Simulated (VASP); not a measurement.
ZrSnTe under changes of volume

One of the cells (25.072 Å³/atom); the others are scaled copies at fixed shape and fractional positions:

```
Te Sn Zr
1.0
     4.12421    0.00000    0.00000
     0.00000    4.12421    0.00000
     0.00000    0.00000    8.84402
Te Sn Zr
2 2 2
Direct
  0.00000 0.50000 0.38059
  0.50000 0.00000 0.61941
  0.50000 0.50000 0.00000
  0.00000 0.00000 0.00000
  0.00000 0.50000 0.73643
  0.50000 0.00000 0.26357
```

The cell comes from a database or a generator and needn't be the stable form of this composition.

* Program: VASP 6.6.1
* Functional: PBEsol
* Potentials or basis: VASP PAW PBE potentials, release 64 (Te, Sn_d, Zr_sv)
* Cutoff: 520 eV
* k mesh: 7 × 7 × 3
* Occupations: fermi-dirac, width 0.05 eV
* Spin: no spin polarisation

| volume (Å³/atom) | energy over the lowest point (meV/atom) | pressure (GPa) | largest force (eV/Å) |
| --- | --- | --- | --- |
| 23.105 | 4.34 | 2.4 | 0.130 |
| 23.597 | 0.00 | 0.3 | 0.094 |
| 24.088 | 1.76 | -1.5 | 0.074 |
| 25.072 | 20.97 | -4.7 | 0.042 |
| 25.563 | ? | ? | ? |
| 26.055 | 57.49 | -7.2 | 0.037 |

**Question.** What does the run at 25.563 Å³/atom give?

**Answer.** Energy over the lowest point 37.31 meV/atom; pressure -6.0 GPa; largest force 0.027 eV/Å.

Worked out: A Birch-Murnaghan fit of order 3 (a polynomial in V^(-2/3)) to the other rows has its minimum at 23.69 Å³/atom with B0 = V·E''(V) = 93 GPa and B' = 4.5 at fixed shape and positions, which overstates the stiffness. It gives 37.29 meV/atom at 25.563 Å³/atom, against the run's 37.31, and -dE/dV = -6.0 GPa, against -6.0.

Energies are extrapolated to zero smearing.

Caveats: the PAW data sets were made with another functional, which shifts forces and pressure a little.

Cost: 6 timed runs behind this (PBEsol equation of state; inputs of 6 atoms) took 56 to 70 s of wall time each (median 64 s), on 2 MPI ranks of Intel Xeon Platinum 8488C (Sapphire Rapids). Launch command: `mpirun -np 2 vasp_std > vasp.out`. The hosts were shared with other jobs.
